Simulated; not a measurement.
# TaMoW (Fmm2): further runs, part 2 of 2

The steps go on from the part before.

## Step 3: Phonons, PBEsol

File input.yaml:

```yaml
crystal:
  lattice:
    - [0.0, 2.28605429, 6.74685179]
    - [1.60194805, 0.0, 6.74685179]
    - [1.60194805, 2.28605429, 0.0]
  atoms:
    - { symbol: W, position: [0.33609378, 0.33609378, 0.66390622] }
    - { symbol: Ta, position: [0.66630794, 0.66630794, 0.33369206] }
    - { symbol: Mo, position: [0.99759927, 0.99759927, 0.00240073] }
hamiltonian:
  xc: pbesol
  pseudopotentials: { kind: paw }
kpoints:
  mp_grid: { grid: [10, 10, 10] }
scf:
  occupations: { method: fermi_dirac, width: 0.05 }
phonons:
  method: dfpt
```

Potentials or basis: built-in PAW.

Started as:

```bash
dft run input.yaml --threads 2 --pin off --max-ram 5632MiB --backend cpu --events-out ev --progress --plain --runs-dir out
```

What it wrote:

```text
Warning: crystal.symmetry: narrowed to the stabiliser of the run's FFT grids — unitary ops 4 → 1. A phonons.method: dfpt run fills in the rows of the dynamical matrix that it does not solve by its symmetry operations, which is exact only for operations that map its FFT grids onto themselves: filled in by any other, the frequencies could depend on the order in which like atoms are typed, or, by more than the grids' own error, on where the crystal sits among the grids' points. Excluded: 3 operations. The run can therefore solve more perturbations, solve them on more k-points, or both, and cost more. What has been solved is averaged at the end over the group as it would stand without this narrowing, so modes that an excluded operation of that group ties stay degenerate at the zone centre, at a listed wavevector and on phonons.qmesh. The frequencies solved at two wavevectors that only an excluded operation relates can part slightly; on phonons.qmesh the dispersion is of the mean of their matrices. Only the identity is left: no response is filled in by a spatial operation; time reversal, which moves no point of a grid, still pairs q with -q. The dense grid has 48×48×20 points. For the rotation: 3 operations, which mix axes that have unlike numbers of points; another cutoff seldom mends that. The grid is laid along the cell's vectors as typed: typing the cell on vectors that the crystal's rotations map onto one another may mend it. phonons.method: fd is no sure way round: it reduces its displacements by the same operations, its group is not narrowed and it draws no notice of that. dft run --dry-run shows the grid and draws this notice; the count of symmetry operations that it prints for the crystal is that of the run's own SCF. More: phonons.method in the input reference, under Limitations
Warning: RAYON_NUM_THREADS=2 ignored (pool sized by the plan → 2); use --threads N
Engine: dft, aarch64-unknown-linux-gnu
Pseudopotentials: kind: paw
Pseudopotential: W, paw, valence charge 14, recommended cutoff 420 eV (normal), W.paw
Pseudopotential: Ta, paw, valence charge 13, recommended cutoff 420 eV (normal), Ta.paw
Pseudopotential: Mo, paw, valence charge 14, recommended cutoff 420 eV (normal), Mo.paw
Functional definition: PBEsol
  exchange = pbesol_x
  correlation = pbesol_c
Crystal: 3 atoms, lattice volume = 49.416 Å³
Basis set: ecut = 420 eV, 965 PW (Γ), exchange–correlation on 96×96×40 points (8 copies of the dense FFT grid, shifted against one another)
Bands: 25, of which v1, the nominal top of the filled ones, is band 21 counted from 1 (20 counted from 0)
Symmetry: 4 space group operations
k-points: 504 of 1000 (irreducible under 1 space group operation, time reversal used)
Non-local potential: W, projectors of the file, l = 0: 3, l = 1: 2, l = 2: 2, l = 3: 1
Non-local potential: Ta, projectors of the file, l = 0: 3, l = 1: 2, l = 2: 2, l = 3: 1
Non-local potential: Mo, projectors of the file, l = 0: 3, l = 1: 2, l = 2: 2, l = 3: 1
PAW form: soft (Blöchl's): semilocal exchange-correlation on the pseudo side does not see the compensation charge
PAW frozen core: W, regenerated for the run's functional, and the local potential with it (the file was generated under x = pbe(κ = 0.804, μ = 0.2195149727645171), c = pbe(β = 0.06672455060314922))
PAW frozen core: Ta, regenerated for the run's functional, and the local potential with it (the file was generated under x = pbe(κ = 0.804, μ = 0.2195149727645171), c = pbe(β = 0.06672455060314922))
[... 22 lines left out ...]
Harris-Foulkes:  -24960.787062 eV  (|F-HF|=3.64e-12)
Internal energy: -24960.777255 eV  (E = F + TS)
E sigma→0 (E₀):  -24960.782159 eV
Entropy (-TS):   -0.009806 eV (-3.269 meV/atom)
Fermi energy:    20.357594 eV
--- Per-component energies (eV) ---
  E_band       = -248.497705
  E_kinetic    = 1256.270314
  E_local      = -1972.028482  (includes V_loc(G=0)·N_el)
  E_nonlocal   = 165.666140
  E_hartree    = 679.885218
  E_xc         = -664.361041
  E_vxc        = -670.606459  (∫ρ·V_xc dr)
  E_paw        = -19852.513571  (= ΣΔE_a)
  E_vpaw       = -387.569791  (= ΣTr[D̂ρ^β])
  E_aug_tail   = 0.000116  (compensation charges beyond the density's cutoff)
  E_ewald      = -4574.340687
  E_core_change = 0.644738  (= ΣΔE_core)
  E_smearing   = -0.009806  (= −TS)
  E_closure    = 0.000000  (closes the sum)
  Σ components = -24960.787062   (vs F -24960.787062, Δ=0.00e0)
--- Band table (eV; the first three rows and the last of 504) ---
  k-point 0: bands = ["-53.2374", "-46.7027", "-40.2876", "-17.5699", "-17.1738", "-16.9826", "-14.4856", "-14.0229", "-13.8504", "-13.2162", "-12.8054", "-12.5885", "12.1479", "14.9452", "15.6553", "17.8448", "18.5395", "19.6484", "19.6643", "19.8203", "20.2337", "20.2718", "22.2030", "22.3612", "22.8051"]
  k-point 1: bands = ["-53.2323", "-46.6950", "-40.2778", "-17.5592", "-17.2230", "-17.0202", "-14.4662", "-14.0736", "-13.8883", "-13.2129", "-12.8693", "-12.6378", "12.5025", "15.2632", "15.9497", "17.8692", "18.5559", "19.1598", "19.5458", "19.7651", "19.9441", "20.4392", "22.0304", "22.2800", "22.7227"]
  k-point 2: bands = ["-53.2186", "-46.6749", "-40.2521", "-17.5311", "-17.3978", "-17.0673", "-14.4242", "-14.2543", "-13.9321", "-13.2054", "-13.0980", "-12.6920", "13.4608", "15.9081", "16.5640", "17.8344", "18.4091", "18.7091", "18.9928", "19.4619", "19.6644", "21.2441", "21.8477", "22.1667", "22.6872"]
  k-point 503: bands = ["-53.1829", "-46.6218", "-40.1841", "-17.9031", "-17.4556", "-17.1111", "-14.7902", "-14.3637", "-13.9776", "-13.7080", "-13.1613", "-12.7351", "15.1612", "15.9363", "16.3910", "17.6698", "17.7910", "18.3555", "19.6064", "19.9392", "21.9082", "22.1050", "22.6842", "23.0697", "23.7003"]
--- Phonons (Γ-DFPT): 9 representative perturbations + reference, on 504 of 1000 k-points (Σ response iterations 27) ---
  ASR residual: 1.859e-4 → 0.000e0 eV/Å²; symmetrization residual: 1.539e-5 eV/Å²
  The last average, over the group as it would stand without the narrowing to the FFT grids, took up to 3.731e-6 eV/Å² of the zone centre's force constants
  ASR residual per site (eV/Å²): 1.75e-4 8.90e-5 1.86e-4
  Γ frequencies (cm⁻¹): 0.00 0.00 0.00 119.62 121.01 146.75 164.04 173.12 220.01
  non-analytic LO–TO correction: not included (Born effective charges unavailable; polar crystals: no LO–TO splitting at Γ)
```

second_order_force_constants.tsv:

```text
# format = dft-second-order-force-constants/2
# a1_ang = 0e0 2.28605429e0 6.74685179e0
# a2_ang = 1.60194805e0 0e0 6.74685179e0
[... 33 lines left out ...]
2	0	0	0	0	0	-3.17835759327386e0	6.176281907062607e-23	-1.779824702577058e-15	7.058607893785836e-23	-4.268462752920151e0	9.26442286059391e-23	-1.779824826102696e-15	6.617444900424221e-23	-7.5091333615920375e0
2	1	0	0	0	1	-2.8287825582922723e0	1.6323030754379747e-22	-1.4574085506985941e-15	1.5440704767656516e-22	-3.1837623756805127e0	1.3234889800848443e-22	-1.4574084271729559e-15	1.5881867761018131e-22	-5.922664127353814e0
2	2	0	0	0	2	6.007140151566132e0	-2.2499312661442353e-22	3.237233253275652e-15	-2.2499312661442353e-22	7.452225128600663e0	-2.2499312661442353e-22	3.237233253275652e-15	-2.2499312661442353e-22	1.343179748894585e1
```

Run time: 12 min. Hardware: 2 threads of Arm Neoverse N1, shared host; peak memory 1.9 GiB.

What came out:

| Item | Value |
| --- | --- |
| Free energy | -24960.7871 eV |
| Band gap on the k mesh | none (metal or under the smearing width) |
| Highest phonon frequency at Γ | 220 cm⁻¹ |

Phonon frequencies in cm⁻¹ (negative: imaginary):
| q point | frequencies |
| --- | --- |
| (0.000, 0.000, 0.000) | 0 0 0 120 121 147 164 173 220 |

Caveat: the PAW data sets come from PBE, with cores solved anew for the run's functional, which leaves a small shift of forces and pressure.

## Step 4: Elastic constants, PBEsol

input.yaml, as its differences from that of step 3:

```diff
@@ -16,3 +16,7 @@
   occupations: { method: fermi_dirac, width: 0.05 }
-phonons:
-  method: dfpt
+output:
+  forces: true
+  stress: true
+elastic:
+  mode: clamped_ion
+  stencil: two_point
```

Started as:

```bash
dft run input.yaml --threads 2 --pin off --max-ram 5632MiB --backend cpu --events-out ev --progress --plain --runs-dir out
```

It took 5.2 min on 2 threads of Arm Neoverse N1, shared host; peak memory 0.7 GiB.

The run converged. Its results:

* Free energy: -24960.7871 eV
* Pressure: -5.9 GPa
* Largest force: 0.028 eV/Å
* Band gap on the k mesh: none (metal or under the smearing width)
* Voigt bulk modulus: 247 GPa

Forces on the atoms (eV/Å):
```
W    0.000  0.000 -0.028
Ta   0.000  0.000  0.011
Mo   0.000  0.000  0.017
```

Stress tensor (GPa, compression positive):
```
-6.37  0.00  0.00
 0.00 -5.73  0.00
 0.00  0.00 -5.75
```

Levels at points of the mesh, in eV from the Fermi level:
```
             k point  band 17  band 18  band 19  band 20  band 21  band 22  band 23  band 24  band 25
  (0.00, 0.00, 0.00)    -1.82    -0.71    -0.69    -0.54    -0.12    -0.09     1.85     2.00     2.45
 (0.00, 0.00, -0.50)    -2.57    -2.00    -0.75    -0.42     1.55     1.75     2.33     2.71     3.34
(0.00, -0.50, -0.50)    -1.88    -1.43    -1.17    -0.88     0.85     1.41     4.24     5.49     5.67
(-0.50, 0.00, -0.50)    -3.63    -2.73     1.39     1.78     1.83     2.44     2.55     3.22     3.76
(-0.50, -0.50, 0.00)    -1.28    -0.89    -0.46    -0.35     0.00     1.32     1.38     1.70     1.98
```

Elastic tensor in Voigt notation (GPa, ions clamped, in the Cartesian axes of the cell as first typed):
```
419 163 159   0   0   0
164 359 198   0   0   0
159 198 404   0   0   0
  0   0   0 135   0   0
  0   0   0   0 117   0
  0   0   0   0   0  85
```

Caveat: the cell is more than 3 GPa from zero pressure, which shifts response properties; elastic constants of metals need much finer meshes, so these are rough; the PAW data sets come from PBE, with cores solved anew for the run's functional, which leaves a small shift of forces and pressure.

## Step 5: Summary

```csv
task,spin,points for each segment of the path,atoms under strain,gap on the mesh (eV),pressure (GPa),largest force (eV/Å)
band structure,"SOC, no magnetisation",14,-,none,-5.8,0.05
phonons,off,-,-,none,-,-
elastic constants,off,-,clamped,none,-5.9,0.03
```

Alike in all rows: level PBEsol; potentials or basis built-in PAW; cell as given; k mesh 10 × 10 × 10; cutoff (eV) 420; smearing fermi-dirac 0.05 eV.

Caveats: the PAW data sets come from PBE, with cores solved anew for the run's functional, which leaves a small shift of forces and pressure; the cell is more than 3 GPa from zero pressure, which shifts response properties (some runs); elastic constants of metals need much finer meshes, so these are rough (some runs).

Absolute energies hang on the potentials; compare differences alone.
